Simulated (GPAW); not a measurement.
ScGe:

```
Ge Sc
1.0
     2.00485   -5.05084    0.00000
     2.00485    5.05084    0.00000
     0.00000    0.00000    3.77495
Ge Sc
2 2
Direct
  0.41049 0.58951 0.75000
  0.58951 0.41049 0.25000
  0.13699 0.86301 0.75000
  0.86301 0.13699 0.25000
```

The cell comes from a database or a generator and needn't be the stable form of this composition.

- Program: GPAW 26.7.0
- Task: relaxation of cell and atoms
- Functional: LDA
- Potentials or basis: the program's PAW data sets (release 1.2.1) made for this functional
- Cutoff: 600 eV
- Basis: pw
- k mesh: 5 × 5 × 5
- Occupations: fermi-dirac, width 0.05 eV
- Spin: no spin polarisation

At the start: pressure -5.6 GPa; volume 19.11 Å³/atom.

Q: Where does the relaxation end?

A: Over 8 steps the energy falls by 20.8 meV/atom and the volume is 18.00 Å³/atom (-5.8 %); space group Cmcm (No. 63, to 0.05 Å).

Step by step:
```
step  energy change (eV)  largest force (eV/Å)  pressure (GPa)  volume (Å³)
   1              0.0000                0.1125           -5.60        76.45
   2             -0.0184                0.0959           -5.00        75.91
   3             -0.0820                0.0544            0.41        71.77
   4             -0.0826                0.0398           -0.02        72.06
   5             -0.0827                0.0278           -0.05        72.07
   6             -0.0829                0.0119           -0.02        72.04
   7             -0.0830                0.0138            0.01        72.03
   8             -0.0830                0.0126            0.06        71.99
```

Final structure:
```xyz
4
Lattice="1.9610 -4.9405 0.0000 1.9610 4.9405 0.0000 0.0000 0.0000 3.7152" Properties=species:S:1:pos:R:3 pbc="T T T"
Ge    1.9610    0.8922    2.7864
Ge    1.9610   -0.8922    0.9288
Sc    1.9610    3.5968    2.7864
Sc    1.9610   -3.5968    0.9288
```

Caveat: the real-space grid changes only in steps as the cell moves.

The LDA cell relaxation behind this (4 atoms in its input) needed 5.5 min (wall time) on one thread of Arm Neoverse V2. The host was shared with other jobs.
